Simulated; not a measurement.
**Does relaxation matter for the field gradients of K3ZnH5?**

Start: a COD entry.

Space group I4/mcm (No. 140); a = 7.5819, c = 11.1671 Å.

```
site  Wyckoff  site symmetry       x       y       z
  K1       8h           m.2m  0.6829  0.1829  0.0000
  K5       4a            422  0.0000  0.0000  0.2500
  Zn       4b           -42m  0.0000  0.5000  0.2500
  H9       4c          4/m..  0.0000  0.0000  0.0000
 H11      16l            ..m  0.1242  0.6242  0.1619
```

One atom of each set is listed; the run and its k-mesh use a cell of 18 atoms with edges of 7.74, 7.74, 7.74 Å.

The numbers come from a DFT calculation (PBE, plane waves and PAW, scalar-relativistic, 420 eV cutoff, Γ-centred 5×5×5 k-points, Fermi–Dirac smearing 0.02 eV).

The largest force at the start is 0.042 eV/Å. Relaxing the ions at fixed cell moves them by 0.034 Å at most (atom 1, K) and 0.016 Å rms. End positions:

K1 (0.6797, 0.1797, 0.0000)
K5 (0.0000, 0.0000, 0.2500)
Zn (0.0000, 0.5000, 0.2500)
H9 (0.0000, 0.0000, 0.0000)
H11 (0.1245, 0.6245, 0.1619)

```tsv
site	moved (Å)	first shell before	first shell after	V_zz before (10²¹ V/m²)	η before
K1	0.034	8 H at 2.75–2.98 Å	8 H at 2.77–2.96 Å	-1.28	0.35
K5	0.000	10 H at 2.79–3.16 Å	10 H at 2.79–3.16 Å	-1.64	0.00
Zn	0.000	4 H at 1.66 Å	4 H at 1.66 Å	-0.90	0.00
H11	0.004	1 Zn at 1.66 Å	1 Zn at 1.66 Å	0.73	0.02
```

Question: What are V_zz and η after the relaxation?

Answer: 

```tsv
site	V_zz after	η after	change of V_zz
K1	-1.28	0.30	0.00
K5	-1.67	0.00	-0.03
Zn	-0.90	0.00	0.00
H11	0.71	0.02	-0.02
```

No V_zz moves by more than 0.03. In per cent, |V_zz| changes by 0 to +2 on K, 0 on Zn, -2 on H (all sites that start above 0.5). Sites with |V_zz| of 0.02 or less aren't listed.

Cost: of two timed runs behind this (inputs of 18 atoms), the shorter took 17 s of wall time and the longer 22 s, on one thread of Intel Xeon 6975P-C (Granite Rapids). Launch command: `dft run input.yaml --threads 1 --pin off --max-ram 2560MiB --backend cpu --events-out ev --progress --plain --runs-dir out`. The hosts were shared, so the times are rough. The program was a development build.
